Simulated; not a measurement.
Input and command of a calculation (plane waves; scalar-relativistic PAW potentials unless the input names others):

```yaml
crystal:
  lattice:
    - [2.8615694598, 1.6517993506, 2.3549119868]
    - [-2.8634380527, 1.6524527178, 2.3566920063]
    - [-0.000356185, -3.308260252, 2.3585361345]
  atoms:
    - { symbol: Ba, position: [0.0048012655, 0.0049888147, 0.0051880944] }
    - { symbol: Ti, position: [0.5189175501, 0.5192290388, 0.5195713155] }
    - { symbol: O, position: [0.4885356823, 0.4884616837, 0.977420504] }
    - { symbol: O, position: [0.4884237527, 0.9777301439, 0.4883048974] }
    - { symbol: O, position: [0.9780217496, 0.488290319, 0.4882151889] }
basis:
  ecutwfc: 420
kpoints:
  mp_grid: { grid: [6, 6, 6] }
hamiltonian:
  xc: pbe
  hubbard: { sites: [{ species: Ti, l: d, u_eff: 40.0 }] }
scf:
  occupations: { method: gaussian, width: 0.05 }
  max_iter: 80
output:
  forces: true
  eigenvalues: true
  stress: true
```

```bash
dft run input.yaml --threads 1 --pin off --max-ram 2560MiB --backend cpu --events-out ev --progress --plain --runs-dir out
```

Abridged log:
```
Ba: projections on atomic orbitals take those of the free atom [Kr 4d10] 5s2 5p6 6s2, of charge +0.00 (hamiltonian.pseudopotentials.projection_atoms); the dataset's partial waves leave at most 9.7e-6 of an orbital's norm unspanned inside its sphere
Ti: projections on atomic orbitals take those of the free atom [Ne] 3s2 3p6 3d2 4s2, of charge +0.00 (hamiltonian.pseudopotentials.projection_atoms); the dataset's partial waves leave at most 4.1e-7 of an orbital's norm unspanned inside its sphere
O: projections on atomic orbitals take those of the free atom [He] 2s2 2p4, of charge +0.00 (hamiltonian.pseudopotentials.projection_atoms); the dataset's partial waves leave at most 1.9e-8 of an orbital's norm unspanned inside its sphere
Pseudopotentials: kind: paw
Pseudopotential: Ba, paw, valence charge 10, recommended cutoff 420 eV (normal)
Pseudopotential: Ti, paw, valence charge 12, recommended cutoff 420 eV (normal)
Pseudopotential: O, paw, valence charge 6, recommended cutoff 420 eV (normal)
Functional definition: PBE
Crystal: 5 atoms, lattice volume = 66.927 Å³
Basis set: ecut = 420 eV, 1333 PW (Γ), exchange–correlation on 60×60×60 points (8 copies of the dense FFT grid, shifted against one another)
Bands: 25, of which v1, the nominal top of the filled ones, is band 20 counted from 1 (19 counted from 0)
Symmetry: 1 space group operations
Space group: P1 (ITA 1), of the structure as read, at distance tolerance 4.1e-5 Å
k-points: 112 of 216 (time reversal used)
Initial density: superposition of atomic densities (chi_scale 0.1, normalization cell, long waves kept (reshape's long-wave potential 0.00 eV rms))
Initial wavefunctions: pseudopotential atomic-orbital guess
Functional: x = pbe(κ = 0.804, μ = 0.21951497), c = pbe(β = 0.06672455)
SCF iter   1: F=—  HF=-10139.663657 eV  |F-HF|=—  |Δ(HF+E_count)|=         —  Δρ=1.14e-1  dr2=1.35e1  ethr=3.10e-3  ⟨swp⟩=11.4  Hψ=19906  notcnv=0
SCF iter   2: F=—  HF=-10138.663636 eV  |F-HF|=—  |Δ(HF+E_count)|=    1.00e0  Δρ=6.15e-2  dr2=4.75e0  ethr=3.10e-3  ⟨swp⟩=3.7  Hψ=7939  notcnv=0  defer=112
SCF iter   3: F=—  HF=-10137.795432 eV  |F-HF|=—  |Δ(HF+E_count)|=   8.68e-1  Δρ=3.79e-2  dr2=9.46e-1  ethr=3.10e-3  ⟨swp⟩=8.4  Hψ=9388  notcnv=0  defer=130
SCF iter   4: F=—  HF=-10137.470188 eV  |F-HF|=—  |Δ(HF+E_count)|=   3.25e-1  Δρ=8.65e-3  dr2=4.15e-2  ethr=2.36e-3  ⟨swp⟩=5.3  Hψ=8254  notcnv=0  defer=114
SCF iter   5: F=—  HF=-10137.475483 eV  |F-HF|=—  |Δ(HF+E_count)|=   5.29e-3  Δρ=2.34e-3  dr2=2.58e-3  ethr=1.04e-4  ⟨swp⟩=5.8  Hψ=8090  notcnv=0  defer=118
SCF iter   6: F=—  HF=-10137.476270 eV  |F-HF|=—  |Δ(HF+E_count)|=   7.86e-4  Δρ=3.56e-4  dr2=1.05e-4  ethr=6.45e-6  ⟨swp⟩=3.0  Hψ=5876  notcnv=0  defer=121
SCF iter   7: F=—  HF=-10137.476378 eV  |F-HF|=—  |Δ(HF+E_count)|=   1.09e-4  Δρ=1.42e-4  dr2=8.18e-6  ethr=2.61e-7  ⟨swp⟩=3.4  Hψ=6662  notcnv=0  defer=112
SCF iter   8: F=—  HF=-10137.476376 eV  |F-HF|=—  |Δ(HF+E_count)|=   2.23e-6  Δρ=3.44e-5  dr2=5.44e-7  ethr=2.05e-8  ⟨swp⟩=3.0  Hψ=6266  notcnv=0  defer=112
SCF iter   9: F=—  HF=-10137.476376 eV  |F-HF|=—  |Δ(HF+E_count)|=   1.46e-7  Δρ=2.33e-5  dr2=2.65e-7  ethr=2.50e-10  ⟨swp⟩=21.4  Hψ=26754  notcnv=0
SCF iter  10: F=-10137.476376 eV  HF=-10137.476376 eV  |F-HF|=5.80e-9  |Δ(HF+E_count)|=   5.50e-8  Δρ=5.59e-6  dr2=1.49e-8  ethr=2.50e-10  ⟨swp⟩=4.9  Hψ=14679  notcnv=0
SCF 1 converged in 10 iterations: F = -10137.476376 eV  dr2 = 1.49e-8
SCF converged after 10 iterations
Free energy (F): -10137.476376 eV
Harris-Foulkes:  -10137.476376 eV  (|F-HF|=5.80e-9)
Internal energy: -10137.476376 eV  (E = F + TS)
E sigma→0 (E₀):  -10137.476376 eV
Fermi energy:    13.120669 eV
--- Forces (eV/Å), atoms counted from 1 ---
  atom   1  Ba    -0.00122429    -0.00248585     0.30483869
  atom   2  Ti     0.03715698     0.06749656    -7.64215487
  atom   3  O      0.00187518    -3.84026356     2.47992897
  atom   4  O     -3.28233798     1.89967473     2.44511955
  atom   5  O      3.24452636     1.87558765     2.41221948
--- Stress (GPa, compression-positive) ---
       37.383947      -0.037577       0.000177
       -0.037577      37.510213      -0.004442
        0.000177      -0.004442      30.139417
  P = ⅓ Tr σ = 35.0112 GPa (350.112 kbar)
Occupation matrices written to <dir>
```

Q: What is wrong with this input?

A: The fault is an enormous or negative U (hamiltonian.hubbard: not typed → {"sites": [{"species": "Ti", "l": "d", "u_eff": 40.0}]}, the first being the value of the sound run). Setting it back cures it. The run converged all the same, with an energy at zero smearing 4.4 eV/atom above the reference's (the Hamiltonian itself differs), pressure 35.01 GPa, largest force 7.643 eV/Å, gap on the mesh 3.96 eV, so convergence alone doesn't show that an input is right. A reference run on usual settings, whose relaxation ended at this geometry, converged, and the end of its own relaxation has pressure 0.00 GPa, largest force 0.001 eV/Å, gap on the mesh 2.62 eV.

Time: 47 s on 1 thread of Arm Neoverse V1, with other jobs on the host, peak memory 0.51 GiB.